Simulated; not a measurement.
**NMR crystallography of RbB₆H₆: given against relaxed positions**

Start: an entry of the Crystallography Open Database (COD).

Space group Fm-3 (No. 202); a = 10.8500 Å.

| site | Wyckoff | site symmetry | x | y | z |
| --- | --- | --- | --- | --- | --- |
| Rb | 8c | 23. | 0.2500 | 0.7500 | 0.2500 |
| B | 48h | m.. | 0.5000 | 0.4250 | 0.1330 |
| H | 48h | m.. | 0.5000 | 0.3950 | 0.2430 |

One atom of each set is listed; the run and its k-mesh use a cell of 26 atoms with edges of 7.67, 7.67, 7.67 Å.

All values are calculated (DFT, PBE, plane waves and PAW, scalar-relativistic, 420 eV cutoff, Γ-centred 5×5×5 k-points, Fermi–Dirac smearing 0.05 eV), not measured.

The largest force at the start is 2.0 eV/Å. Relaxing the ions at fixed cell moves them by 0.402 Å at most (atom 26, H) and 0.278 Å rms.

```tsv
site	moved (Å)	first shell before	first shell after	V_zz before (10²¹ V/m²)	η before
B	0.072	1 H at 1.24 Å, 5 B at 1.63–1.77 Å	1 H at 1.20 Å, 5 B at 1.77–1.78 Å	-0.62	0.70
H	0.402	1 B at 1.24 Å	1 B at 1.20 Å	1.63	0.02
```

Problem. How do the gradients change?

Solution. 

```json
{"site": "B", "V_zz after": "-0.72", "η after": "0.07", "change of V_zz": "-0.10"}
{"site": "H", "V_zz after": "1.92", "η after": "0.05", "change of V_zz": "+0.29"}
```

The largest change of V_zz is on H, from 1.63 to 1.92. In per cent, |V_zz| changes by +15 on B, +18 on H (all sites that start above 0.5). Where |V_zz| stays above 0.1, η moves most on B, from 0.70 to 0.07. Sites without a gradient aren't listed. The bond to hydrogen gets shorter (H–B from 1.24 to 1.20 Å), and the gradient at hydrogen rises steeply with it.

Of two timed runs behind this (inputs of 26 atoms), the shorter took 16 s of wall time and the longer 43 s, on one thread of Arm Neoverse V2. Launch command: `dft run input.yaml --threads 1 --pin off --max-ram 2560MiB --backend cpu --events-out ev --progress --plain --runs-dir out`. The hosts were shared with other jobs. The program was a development build.
